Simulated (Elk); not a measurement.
## Al: equation of state with PBE

**Experimental background.**

From “The interpretation of polycrystalline coherent inelastic neutron scattering from aluminium”, 2013, pmc:3831299, for a bulk crystal of Al: bulk modulus 76.9 GPa.

The system is Al.

```xyz
1
Lattice="0.0000 2.0248 2.0248 2.0248 0.0000 2.0248 2.0248 2.0248 0.0000" Properties=species:S:1:pos:R:3 pbc="T T T"
Al    0.0000    0.0000    0.0000
```

```yaml
Program: Elk 11.2.3 (patched build)
Task: equation of state
Functional: PBE
Potentials_or_basis: APW+lo converged
rgkmax: 10
k_mesh: 11 × 11 × 11
Occupations: fermi-dirac, width 0.05 eV
Spin: no spin polarisation
```

The equilibrium volume is 16.51 Å³/atom, the bulk modulus is 79 GPa and the pressure derivative of the bulk modulus is 4.5.

Energy against volume, from the lowest point:
| volume (Å³/atom) | energy (meV/atom) |
| --- | --- |
| 15.607 | 13.42 |
| 15.939 | 5.11 |
| 16.271 | 0.77 |
| 16.603 | 0.00 |
| 16.935 | 2.42 |
| 17.267 | 7.71 |
| 17.599 | 15.54 |

All runs of the series together: 43 s on 4 threads of Arm Neoverse V2, on a shared host.

Against the measured bulk modulus of Al, 76.9 GPa (quoted in “The interpretation of polycrystalline coherent inelastic neutron scattering from aluminium”, 2013, pmc:3831299), the calculated 79 GPa is off by +2.5 %. The fit is for a static lattice scaled at fixed shape and fixed fractional positions. The cell as given is a measured one (16.60 Å³/atom); PBE puts the equilibrium volume -0.5 % from it, thermal expansion not counted.
